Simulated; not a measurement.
# InHg: further runs on the relaxed cell

The task here is to estimate one member of a computed series from the others.

Program: an electronic-structure code. Level of theory: DFT PBE, scalar-relativistic, plane waves, PAW. These are calculated values, not measurements.

2 further runs of the same task are left out: 2 set aside as unsound or not needed.

### The starting structure

Symmetry: R-3m, No. 166, trigonal system. Conventional cell: a = 3.767 Å, b = 3.767 Å, c = 13.340 Å, α = 90.00°, β = 90.00°, γ = 120.00°. In (site symmetry -3m) is surrounded by 6 Hg at 3.11 Å. Hg (site symmetry -3m) is surrounded by 6 In at 3.11 Å.

Coordinates:

```
In Hg
1.0
     1.88362    1.08751    4.44655
    -1.88362    1.08751    4.44655
     0.00000   -2.17502    4.44655
In Hg
1 1
Cartesian
  0.0000 0.0000 6.6698
  0.0000 0.0000 0.0000
```

This cell was relaxed beforehand with the same method: volume 27.33 Å³/atom, gap on the mesh none (metal).

Set-up of the first run:

Contents of input.yaml:

```yaml
crystal:
  lattice:
    - [1.8836232947, 1.0875104162, 4.446553936]
    - [-1.8836232947, 1.0875104162, 4.446553936]
    - [0.0, -2.1750208324, 4.446553936]
  atoms:
    - { symbol: In, position: [0.5, 0.5, 0.5] }
    - { symbol: Hg, position: [0.0, 0.0, 0.0] }
basis:
  ecutwfc: 420
kpoints:
  mp_grid: { grid: [15, 15, 15] }
  band_path:
    path:
      - [[0.0, 0.0, 0.0], [0.5, 0.5, 0.5], [0.79345578, 0.20654422, 0.5]]
      - [[0.5, -0.20654422, 0.20654422], [0.5, 0.0, 0.0], [0.0, 0.0, 0.0], [0.35327211, -0.35327211, 0.0]]
      - [[0.64672789, 0.0, 0.35327211], [0.5, 0.0, 0.5], [0.0, 0.0, 0.0]]
    npoints: 14
hamiltonian:
  xc: pbe
scf:
  occupations: { method: gaussian, width: 0.1 }
  n_extra_bands: 6
output:
  forces: true
  stress: true
  eigenvalues: true
  populations: true
  dos: { projected: true, de: 0.02, nscf_kmesh: { grid: [23, 23, 23] } }
  bader: true
```

Launch:

```bash
$ dft run input.yaml --threads 1 --pin off --max-ram 2560MiB --backend cpu --events-out ev --progress --plain --runs-dir out
```

Among the steps run: Bands, states and charges; Back to the database's cell; Point at V/V0 = 0.97; The cell scaled to 1.03 of its volume; Point at V/V0 = 0.94; Volume × 1.06; Volume × 0.91; The cell scaled to 1.10 of its volume; The cell scaled to 0.88 of its volume.

One of the session's tables, all rows but one given; the rest of the session is left out.

It belongs to the step «Fit of the equation of state». 

```
volume (Å³/atom)  energy above the lowest point (meV/atom)  pressure (GPa)
          24.047                                      40.9            4.77
          24.866                                      22.8            3.30
          25.686                                       9.3            1.99
          26.506                                       2.1            0.88
          27.326                                       0.0           -0.01
          28.146                                       2.1           -0.73
          28.965                                         ?               ?
          30.058                                      17.4           -1.79
```

**Question.** Estimate the row for volume (Å³/atom) = 28.965.

Worked estimate for «energy above the lowest point (meV/atom)». A straight line through the neighbours (28.146, 2.1) and (30.058, 17.4) gives 2.1 + (17.4 − 2.1) × (28.965 − 28.146) / (30.058 − 28.146) = 8.7; a parabola fitted to 3 rows on both sides gives 6.9.

**Answer.** energy above the lowest point (meV/atom): 7.1; pressure (GPa): -1.24. In «energy above the lowest point (meV/atom)» the line misses by +1.6 and the parabola by -0.2.

Wall-clock times with 2 atoms in the input, where recorded: PBE single point (2 runs), 33 to 40 s each; PBE cell relaxation, 43 s; PBE fixed-volume relaxation (7 runs), 74 s to 6.4 min each. They ran on one thread of various AMD EPYC and Arm Neoverse processors. This isn't a like-for-like benchmark. The hosts were shared, and the program was a development build.
